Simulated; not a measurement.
ZrCu5: frozen-core PAW against all-electron methods

```
Zr Cu
1.0
     0.00000    3.43500    3.43500
     3.43500    0.00000    3.43500
     3.43500    3.43500    0.00000
Zr Cu
1 5
Direct
  0.00000 0.00000 0.00000
  0.75000 0.75000 0.75000
  0.37500 0.87500 0.37500
  0.37500 0.37500 0.87500
  0.37500 0.37500 0.37500
  0.87500 0.37500 0.37500
```

Atoms are numbered in the order listed.

The cell is COD entry 1524372, as deposited and not checked against the literature; nothing was relaxed. Its inner coordinates are ideal values, not refined ones.

Spin polarisation is left out, and whether a magnetic state lies lower isn't shown here.

Methods: DFT, PBE, PAW with the program's default frozen-core files, scalar-relativistic; DFT, PBE, all-electron LAPW, scalar-relativistic.

For PAW: a Γ-centred 7×7×7 k mesh, Fermi–Dirac smearing of 0.08 eV, cutoff 420 eV, no spin polarisation. LAPW targets a basis error of 0.5 meV/atom. The runs share mesh, smearing and spin set-up. Plane-wave (PAW) pressures include the program's estimate of the Pulay term.

Stress and pressure are positive in compression.

Levels count from the Fermi level.

PAW results:

| quantity | PAW |
| --- | --- |
| pressure (GPa) | 1.90 |
| force on Cu3, x (eV/Å) | -0.150 |
| highest filled level at L (eV) | -0.258 |
| lowest empty level at L (eV) | 1.161 |
| highest filled level at X (eV) | -0.039 |
| lowest empty level at X (eV) | 0.472 |
| highest filled level at Γ (eV) | -0.252 |
| lowest empty level at Γ (eV) | 0.212 |

Task: What does full-potential LAPW give for the same quantities?

Result: 
| quantity | LAPW |
| --- | --- |
| pressure (GPa) | 1.90 |
| force on Cu3, x (eV/Å) | -0.150 |
| highest filled level at L (eV) | -0.259 |
| lowest empty level at L (eV) | 1.161 |
| highest filled level at X (eV) | -0.040 |
| lowest empty level at X (eV) | 0.472 |
| highest filled level at Γ (eV) | -0.252 |
| lowest empty level at Γ (eV) | 0.213 |

Time and hardware: of two timed runs behind this (inputs of 6 atoms), the shorter took 40 s of wall time and the longer 3 min, on 2 threads of Arm Neoverse V1. Launch command: `dft run input.yaml --threads 2 --pin off --max-ram 6144MiB --backend cpu --events-out ev --progress --plain --runs-dir out`. The hosts were shared, so the times are rough. The program was a development build.
